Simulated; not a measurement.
**Zr2Cu: how well frozen cores do**

Does the method matter for Zr2Cu? The same cell, functional and mesh are run with full-potential LAPW, PAW on the default files and all-electron PAW on datasets made for the crystal.

Computed with an electronic-structure code (DFT PBE, scalar-relativistic, unless a step's input says otherwise).

### 1 The structure to begin with

The structure is tetragonal, space group I4/mmm (No. 139). The conventional cell has a = 3.220 Å, b = 3.220 Å, c = 11.183 Å, α = 90.00°, β = 90.00°, γ = 90.00°. Zr (site symmetry 4mm) is surrounded by 4 Cu at 2.90 Å and 8 Zr at 3.04 to 3.22 Å. Around Cu (site symmetry 4/mmm) lie 8 Zr at 2.90 Å and 4 Cu at 3.22 Å.

As a file:

```cif
data_structure
_symmetry_space_group_name_H-M 'P 1'
_symmetry_Int_Tables_number 1
_cell_length_a 6.0375
_cell_length_b 6.0375
_cell_length_c 6.0375
_cell_angle_alpha 149.064
_cell_angle_beta 149.064
_cell_angle_gamma 44.317
_cell_volume 57.99
loop_
_atom_site_label
_atom_site_type_symbol
_atom_site_fract_x
_atom_site_fract_y
_atom_site_fract_z
_atom_site_occupancy
Zr1 Zr 0.34000 0.34000 0.00000 1
Zr2 Zr 0.66000 0.66000 0.00000 1
Cu1 Cu 0.00000 0.00000 0.00000 1
```

The structure is an experimental refinement, used without relaxation.

Atoms are numbered in the order of the input: Zr1, Zr2, Cu3.

### 2 Full-potential LAPW

Contents of input.yaml:

```yaml
crystal:
  lattice:
    - [-1.6102, 1.6102, 5.5916]
    - [1.6102, -1.6102, 5.5916]
    - [1.6102, 1.6102, -5.5916]
  atoms:
    - { symbol: Zr, position: [0.34, 0.34, 0.0] }
    - { symbol: Zr, position: [0.66, 0.66, 0.0] }
    - { symbol: Cu, position: [0.0, 0.0, 0.0] }
kpoints:
  mp_grid: { grid: [12, 12, 16] }
  band_path:
    path:
      - [0.0, 0.0, 0.0]
      - [0.0, 0.0, 0.5]
      - [0.25, 0.25, 0.25]
      - [0.0, 0.5, 0.0]
      - [0.0, 0.0, 0.0]
      - [0.5, 0.5, -0.5]
      - [0.2707313441, 0.7292686559, -0.2707313441]
      - [-0.2707313441, 0.2707313441, 0.2707313441]
      - [0.0, 0.0, 0.0]
    npoints: 8
scf:
  occupations: { method: fermi_dirac, width: 0.03 }
hamiltonian:
  xc: pbe
  pseudopotentials: { kind: all_electron, lapw: { basis_error: 0.001 } }
output:
  forces: true
  stress: true
  eigenvalues: true
  populations: true
  dos: { projected: true, de: 0.2, e_range: [-14, 8] }
```

Standard output:

```text
Warning: crystal.symmetry: narrowed to the stabiliser of the k-point mesh — unitary ops 16 → 4; excluded 12 operations that carry a point of the 12×12×16 mesh (shift [0, 0, 0]) off the mesh (the run samples exactly the mesh kpoints.mp_grid names, as under crystal.symmetry.detect: false, and its converged state has the mesh's symmetry, not the crystal's; ε∞, the Born charges and the force constants of a linear response (`dielectric:` by the response, `phonons.method: dfpt`) are averaged over those of the crystal's operations that the state keeps within a tolerance, where `mesh_tensors`, `unaveraged_element` or `gamma_mean_max_change_ev_ang2` stands beside them; a row that `dielectric.field_direction` solves alone is averaged likewise, with nothing beside; a Γ-centred mesh of equal divisions is mapped onto itself by every operation and keeps the whole group, as does a half-shifted one under kpoints.further_shifts: images)
Zr: projections on atomic orbitals take those of the free atom 1s2 2s2 2p6 3s2 3p6 3d10 4s2 4p6 4d2 5s2, of charge +0.00 (hamiltonian.pseudopotentials.projection_atoms)
Cu: projections on atomic orbitals take those of the free atom 1s2 2s2 2p6 3s2 3p6 3d10 4s1, of charge +0.00 (hamiltonian.pseudopotentials.projection_atoms)
LAPW: plane waves up to 7.480 Å⁻¹, error target 1.0e-3 eV per atom; small_component_spin mean_spin; Cu in spheres of 1.465 Å, 19 of its electrons in bands, Dirac shells []; Zr in spheres of 1.431 Å, 28 of its electrons in bands, Dirac shells []
Engine: dft
Pseudopotentials: kind: all_electron
Pseudopotential: Zr, LAPW, valence charge 28, Koelling and Harmon's equation, gaussian nucleus
Pseudopotential: Cu, LAPW, valence charge 19, Koelling and Harmon's equation, gaussian nucleus
Functional definition: PBE
  parameter kappa = 0.804
  parameter beta = 0.06672455060314922
  exchange = pbe_x(kappa = kappa, mu = beta*pi^2/3)
  correlation = pbe_c(beta = beta)
Crystal: 3 atoms, lattice volume = 57.990 Å³
Basis set: ecut = 213.18677269890676 eV, 393 PW (Γ), FFT grids on a1+a3, a2+a3, a3, exchange–correlation at level 2
Bands: 45, of which v1, the nominal top of the filled ones, is band 38 counted from 1 (37 counted from 0)
Symmetry: 4 space group operations
k-points: 632 of 2304
Non-local potential: Zr, projectors of the file, none
Non-local potential: Cu, projectors of the file, none
Initial density: superposition of atomic densities (chi_scale 0.1, normalization cell, long waves kept (reshape's long-wave potential 0.03 eV rms))
Initial wavefunctions: plane waves of lowest kinetic energy (no species holds an atomic orbital)
Functional: x = pbe(κ = 0.804, μ = 0.2195149727645171), c = pbe(β = 0.06672455060314922)
iter 1 solved again at ethr=5.05e-2 eV; its pass at ethr=1.00e-1 eV (dr2=3.79e1 eV) is discarded
SCF iter   1: F=—  HF=-240893.949381 eV  |F-HF|=—  |Δ(HF+E_count)|=         —  Δρ=1.26e-1  dr2=3.79e1  ethr=5.05e-2  ⟨swp⟩=2.0  Hψ=167500  notcnv=0
preconditioner: auto → Kerker (q_TF=auto, 2.848 Å⁻¹)  [metal: Δε(μ)=0.000 eV  Ē_g=4.199 eV  σ=0.030 eV  W_gap=0.00  n_scr=24 (ndim 8)  ℏωp=21.3 eV  f_vac=0.000  D(μ)=10.12/eV (n_scr^D=166)]
SCF iter   2: F=—  HF=-240955.759587 eV  |F-HF|=—  |Δ(HF+E_count)|=    6.18e1  Δρ=1.08e-1  dr2=2.31e1  ethr=5.05e-2  ⟨swp⟩=2.1  Hψ=80980  notcnv=0
SCF iter   3: F=—  HF=-240908.164393 eV  |F-HF|=—  |Δ(HF+E_count)|=    4.76e1  Δρ=6.33e-2  dr2=6.14e0  ethr=3.08e-2  ⟨swp⟩=2.0  Hψ=79632  notcnv=0
SCF iter   4: F=—  HF=-240889.794712 eV  |F-HF|=—  |Δ(HF+E_count)|=    1.84e1  Δρ=2.19e-2  dr2=1.26e0  ethr=8.19e-3  ⟨swp⟩=3.0  Hψ=84194  notcnv=0
SCF iter   5: F=—  HF=-240889.397902 eV  |F-HF|=—  |Δ(HF+E_count)|=         —  Δρ=1.96e-2  dr2=4.30e-1  ethr=1.68e-3  ⟨swp⟩=2.1  Hψ=90189  notcnv=0
the basis was enlarged: its passes take 518.8 KiB over the memory plan, 1 of 1 planned eigensolver slots
SCF iter   6: F=—  HF=-240889.007843 eV  |F-HF|=—  |Δ(HF+E_count)|=   3.90e-1  Δρ=1.09e-2  dr2=1.36e-1  ethr=5.73e-4  ⟨swp⟩=2.0  Hψ=88958  notcnv=0
iter 7 solved again at ethr=1.63e-5 eV; its pass at ethr=1.81e-4 eV (dr2=1.22e-2 eV) is discarded
SCF iter   7: F=—  HF=-240888.892115 eV  |F-HF|=—  |Δ(HF+E_count)|=   1.16e-1  Δρ=2.33e-3  dr2=1.22e-2  ethr=1.63e-5  ⟨swp⟩=2.0  Hψ=144529  notcnv=0
SCF iter   8: F=—  HF=-240888.888422 eV  |F-HF|=—  |Δ(HF+E_count)|=   3.69e-3  Δρ=8.94e-4  dr2=9.77e-4  ethr=1.63e-5  ⟨swp⟩=2.0  Hψ=85894  notcnv=0
SCF iter   9: F=—  HF=-240888.890063 eV  |F-HF|=—  |Δ(HF+E_count)|=   1.64e-3  Δρ=1.24e-3  dr2=2.31e-3  ethr=1.30e-6  ⟨swp⟩=2.3  Hψ=86104  notcnv=0
SCF iter  10: F=—  HF=-240888.889961 eV  |F-HF|=—  |Δ(HF+E_count)|=   1.02e-4  Δρ=1.10e-3  dr2=2.01e-3  ethr=1.30e-6  ⟨swp⟩=2.0  Hψ=85890  notcnv=0
SCF iter  11: F=—  HF=-240888.888531 eV  |F-HF|=—  |Δ(HF+E_count)|=   1.43e-3  Δρ=5.41e-4  dr2=5.07e-4  ethr=1.30e-6  ⟨swp⟩=2.0  Hψ=84407  notcnv=0
SCF iter  12: F=—  HF=-240888.888081 eV  |F-HF|=—  |Δ(HF+E_count)|=   4.49e-4  Δρ=3.92e-5  dr2=3.20e-6  ethr=6.75e-7  ⟨swp⟩=2.0  Hψ=83714  notcnv=0
SCF iter  13: F=—  HF=-240888.888079 eV  |F-HF|=—  |Δ(HF+E_count)|=   2.16e-6  Δρ=1.39e-5  dr2=4.12e-7  ethr=4.27e-9  ⟨swp⟩=2.0  Hψ=85889  notcnv=0
SCF iter  14: F=-240888.888079 eV  HF=-240888.888079 eV  |F-HF|=3.29e-8  |Δ(HF+E_count)|=   1.65e-7  Δρ=3.27e-6  dr2=3.01e-8  ethr=5.50e-10  ⟨swp⟩=2.0  Hψ=85889  notcnv=0
SCF 1 converged in 14 iterations: F = -240888.888079 eV  dr2 = 3.01e-8
NSCF: frozen V_eff on 65 k-points
SCF converged after 14 iterations
Free energy (F): -240888.888079 eV
Harris-Foulkes:  -240888.888079 eV  (|F-HF|=3.29e-8)
Internal energy: -240888.882399 eV  (E = F + TS)
E sigma→0 (E₀):  -240888.885239 eV
Entropy (-TS):   -0.005679 eV (-1.893 meV/atom)
Fermi energy:    16.124278 eV
--- Per-component energies (eV) ---
  E_band       = -7122.244131
  E_kinetic    = 248109.792479
  E_xc         = -8062.211706
  E_electrostatic = -480936.463173  (all electrons and nuclei)
  E_smearing   = -0.005679  (= −TS)
  E_closure    = 0.000000  (closes the sum)
  E_atoms      = -240870.155538  (free atoms, spherical and without spin; not in F)
  Σ components = -240888.888079   (vs F -240888.888079, Δ=0.00e0)
  Basis errors (estimates in eV, not in F): energy 2.2e-4 per atom: plane waves 1.9e-4 (1.0e-4 summed), levels above the bands 1.3e-67, relativity 3.8e-8, radial functions 2.6e-5, core shells 3.5e-7; eigenvalues (radial functions only) 8.4e-7; not estimated: angular momenta, meshes, grids; target (lapw.basis_error) 1.0e-3; muffin-tin radii Cu 1.465 Å, Zr 1.431 Å
--- Forces (eV/Å), atoms counted from 1 ---
  atom   1  Zr     0.00027020     0.00027020     1.01240662
  atom   2  Zr    -0.00027020    -0.00027020    -1.01240662
  atom   3  Cu    -0.00000000    -0.00000000     0.00000000
  max |Σ_I F_I| component: 1.58e-30 eV/Å
--- Stress (GPa, compression-positive) ---
        1.692489       0.021809      -0.016906
        0.021809       1.692489      -0.016906
       -0.016906      -0.016906       2.115039
  P = ⅓ Tr σ = 1.8333 GPa (18.333 kbar)
--- Band table (eV; the first three rows and the last of 632) ---
  k-point 0: bands = ["-295.5067", "-295.5067", "-295.5061", "-295.5061", "-295.4919", "-295.4919", "-152.6673", "-152.6673", "-152.6622", "-152.6622", "-152.6531", "-152.6531", "-152.6526", "-152.6526", "-152.6521", "-152.6521", "-96.8411", "-54.2259", "-54.2253", "-54.1610", "-32.7527", "-32.5747", "-11.0847", "-10.6288", "-10.6273", "-10.3891", "-10.3193", "-10.3179", "9.3662", "12.4394", "12.4746", "12.8912", "13.0890", "13.0896", "13.2163", "14.0947", "15.6154", "16.5756", "17.8073", "17.8084", "18.8223", "18.9733", "18.9741", "19.3395", "19.5495"]
  k-point 1: bands = ["-295.5067", "-295.5067", "-295.5061", "-295.5061", "-295.4919", "-295.4919", "-152.6673", "-152.6673", "-152.6622", "-152.6622", "-152.6531", "-152.6531", "-152.6526", "-152.6526", "-152.6521", "-152.6521", "-96.8411", "-54.2260", "-54.2254", "-54.1610", "-32.7460", "-32.5745", "-11.0785", "-10.6582", "-10.6497", "-10.3678", "-10.3438", "-10.3330", "9.5135", "12.4624", "12.5177", "12.9145", "13.0609", "13.1939", "13.2042", "14.2095", "15.5428", "16.5842", "17.5901", "17.7386", "18.0876", "18.9736", "18.9837", "19.8219", "20.1029"]
  k-point 2: bands = ["-295.5067", "-295.5067", "-295.5061", "-295.5061", "-295.4919", "-295.4919", "-152.6673", "-152.6673", "-152.6622", "-152.6622", "-152.6531", "-152.6531", "-152.6526", "-152.6526", "-152.6521", "-152.6521", "-96.8411", "-54.2263", "-54.2257", "-54.1609", "-32.7271", "-32.5740", "-11.0628", "-10.7198", "-10.7087", "-10.4140", "-10.3716", "-10.3331", "9.9345", "12.5314", "12.6324", "12.9178", "12.9982", "13.1238", "13.5817", "14.5091", "15.3234", "16.5851", "17.2377", "17.5570", "17.5838", "18.5301", "19.0005", "19.7716", "21.0975"]
  k-point 631: bands = ["-295.5067", "-295.5067", "-295.5061", "-295.5061", "-295.4919", "-295.4919", "-152.6673", "-152.6673", "-152.6622", "-152.6622", "-152.6531", "-152.6531", "-152.6526", "-152.6526", "-152.6521", "-152.6521", "-96.8411", "-54.2259", "-54.2253", "-54.1610", "-32.7463", "-32.5813", "-10.9856", "-10.6353", "-10.6338", "-10.4978", "-10.3123", "-10.3109", "10.3994", "11.5411", "12.2027", "12.2888", "13.0907", "13.0912", "13.2201", "14.4516", "15.0358", "16.4065", "17.0974", "17.0985", "19.2927", "19.5451", "20.6410", "20.6420", "20.8425"]
--- Löwdin populations: 3 sites ---
  site symbol       q [e]
     0     Zr     40.0314
     1     Zr     40.0314
     2     Cu     28.6492
  spilling = 0.002642 (of n_electrons = 109.000000)
```

Run time: 7.5 min. Hardware: 1 thread, shared host.

Read from it: pressure 1.83 GPa; no gap; largest force 1.012 eV/Å.

At the corners of the path (eV, zero at the Fermi level):

```tsv
point	band 34	band 35	band 36	band 37	band 38	band 39	band 40
Γ	-3.03	-2.91	-2.03	-0.51	0.45	1.68	1.68
X	-2.61	-2.28	-1.99	-0.95	-0.88	1.60	1.74
P	-2.55	-1.99	-1.90	-1.90	0.48	0.48	2.16
N	-3.10	-2.23	-1.25	-0.79	0.64	0.77	0.82
Γ	-3.03	-2.91	-2.03	-0.51	0.45	1.68	1.68
M	-3.03	-2.90	-1.67	-1.09	0.28	0.97	0.97
S	-3.01	-1.88	-1.58	-0.46	0.11	0.56	0.89
S0	-3.01	-1.88	-1.58	-0.46	0.11	0.56	0.89
Γ	-3.03	-2.91	-2.03	-0.51	0.45	1.68	1.68
```

States per cell in windows of 1 eV (zero at the Fermi level; grid of 0.20 eV, so sharp peaks spill over the borders):

```tsv
from	to	total	Zr 4d	Cu 3d	Zr 5s
-7	-6	0.10	0.00	0.00	0.05
-6	-5	0.43	0.03	0.01	0.19
-5	-4	0.93	0.24	0.14	0.21
-4	-3	8.28	1.04	6.65	0.36
-3	-2	3.29	0.71	2.19	0.27
-2	-1	3.23	2.26	0.46	0.31
-1	0	2.58	1.97	0.20	0.15
0	1	2.99	2.28	0.11	0.18
1	2	4.14	3.71	0.11	0.08
2	3	1.55	1.29	0.05	0.08
3	4	2.19	1.80	0.02	0.14
4	5	2.68	2.26	0.02	0.18
```

(Part 1 of 2 ends here.)
